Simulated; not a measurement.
All numbers below come from an electronic-structure code, DFT PBE, scalar-relativistic, plane waves, PAW. All cells share a 420 eV cutoff and Γ-centred k meshes spaced at most about 0.3 Å⁻¹ (about 0.25 or finer for metals, 2π included). No spin polarisation.

These are static total energies at zero pressure.

Two forms of BiAu₂ were relaxed alike.

A.

```
CELL_PARAMETERS angstrom
4.77560 0.00000 0.00000
-2.38780 4.13579 0.00000
0.00000 0.00000 3.47582
ATOMIC_POSITIONS crystal
Bi 0.00000 0.00000 0.00000
Au 0.33333 0.66667 0.50000
Au 0.66667 0.33333 0.50000
```

B.

```
CELL_PARAMETERS angstrom
1.95633 1.12949 5.54058
-1.95633 1.12949 5.54058
0.00000 -2.25897 5.54058
ATOMIC_POSITIONS crystal
Bi 0.00000 0.00000 0.00000
Au 0.78172 0.78172 0.78172
Au 0.21829 0.21829 0.21829
```

Problem. Which would you expect to be lower, and how large is the difference?

Solution. They are level within the accuracy (under 1 meV/atom apart). A has space group P6/mmm (No. 191), 22.9 Å³/atom and no gap on its mesh; B has the cadmium chloride type, space group R-3m (No. 166), 24.5 Å³/atom and no gap. Counting all near atoms (those within 1.25 times the shortest distance at each site; a plus sign parts nearer from farther groups), A has Bi 14, Au 3+6 and B has Bi 6+2, Au 6. Even the lower one lies +0.06 eV/atom against the reference forms of the elements (uncorrected), so neither is stable at this level. In A, Bi is surrounded by 12 Au at 3.26 Å and 2 Bi at 3.48 Å; Au is surrounded by 3 Au at 2.76 Å, 6 Bi at 3.26 Å and 2 Au at 3.48 Å. In B, Bi has 6 Au at 2.96 Å; Au is surrounded by 3 Au at 2.84 Å and 3 Bi at 2.96 Å. Both come from invented guesses. The lowest form computed isn't among them: it has the cubic Laves (C15) type, space group Fd-3m (No. 227), 22.0 Å³/atom, is reached from a cell as deposited in COD and lies 114 meV/atom below the best shown.

For metals, differences of a few meV/atom aren't resolved. Spin–orbit coupling, which can matter for Au and Bi, is left out. Cells relaxed within their symmetry can be saddle points. Some types were kept out of the candidates beforehand, so the set may lack a known form.
